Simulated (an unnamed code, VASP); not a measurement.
# One calculation of NiO2, two programs

```
CELL_PARAMETERS angstrom
1.39939 2.42382 0.00000
-4.19817 2.42382 0.00000
0.00000 0.00000 4.61827
ATOMIC_POSITIONS crystal
Ni 0.00000 0.00000 0.50000
Ni 0.50000 0.50000 0.50000
O 0.50000 0.16667 0.29396
O 0.00000 0.66667 0.29396
O 0.50000 0.83333 0.70604
O 0.00000 0.33333 0.70604
```

The cell comes from a database or a generator and needn't be the stable form of this composition.

Alike in both runs: task single point; functional PBE; k mesh 7 × 4 × 5; occupations fermi-dirac, width 0.05 eV; collinear spin, ferromagnetic start; Hubbard terms Ni d U = 6 eV.

|  | VASP | unnamed code |
| --- | --- | --- |
| version | VASP 6.6.1 | unnamed code |
| potentials or method | VASP PAW PBE potentials, release 64 (Ni, O) | unnamed-code PAW |
| plane-wave cutoff (eV) | 520 | 420 |
| valence electrons in the cell | 44 | 60 |

```csv
,VASP,unnamed code,unnamed code less VASP
gap on the k mesh at the Fermi level (eV),1.28,1.41,+0.136
least direct gap on the mesh (eV),1.44,1.57,+0.129
pressure (GPa),-4.5,3.7,+8.26
largest component of the traceless stress (GPa),2.37,0.48,-1.893
rms of the force components (eV/Å),0.183,0.069,-0.1137
net moment per atom (μB),0.00,0.00,0.000
```

The programs project onto different local orbitals, so the same U acts differently. Atom by atom the forces differ by 0.251 eV/Å (rms over components). The two sets of potentials don't hold the same shells in valence.

Caveats: an odd mesh through Γ misses points on the zone boundary, where band edges often lie (VASP); the magnetic or orbital state may not be the lowest (unnamed code); odd divisions of the mesh miss points on the zone boundary, where band edges often lie, so the gap on the mesh can be too wide (unnamed code); the pressure holds a Pulay correction of +0.9 GPa for the finite cutoff (unnamed code); the starting moments weren't kept (unnamed code). The state reached can hang on the start; a lower one may exist.

Run times:

|  | VASP | unnamed code |
| --- | --- | --- |
| wall time | not given | 15 s |
| run on | 1 core | 2 threads |
| processor | Intel Xeon Platinum 8488C (Sapphire Rapids) | Arm Neoverse V2 |
| launch command | `mpirun -np 1 vasp_std > vasp.out` | `dft run input.yaml --threads 2 --pin off --max-ram 5632MiB --backend cpu --events-out ev --progress --plain --runs-dir out` |

Each run was timed once on a host shared with other jobs, which can slow it. A time includes anything else that the run computed. The unnamed code was a development build. These times show the scale of the cost.
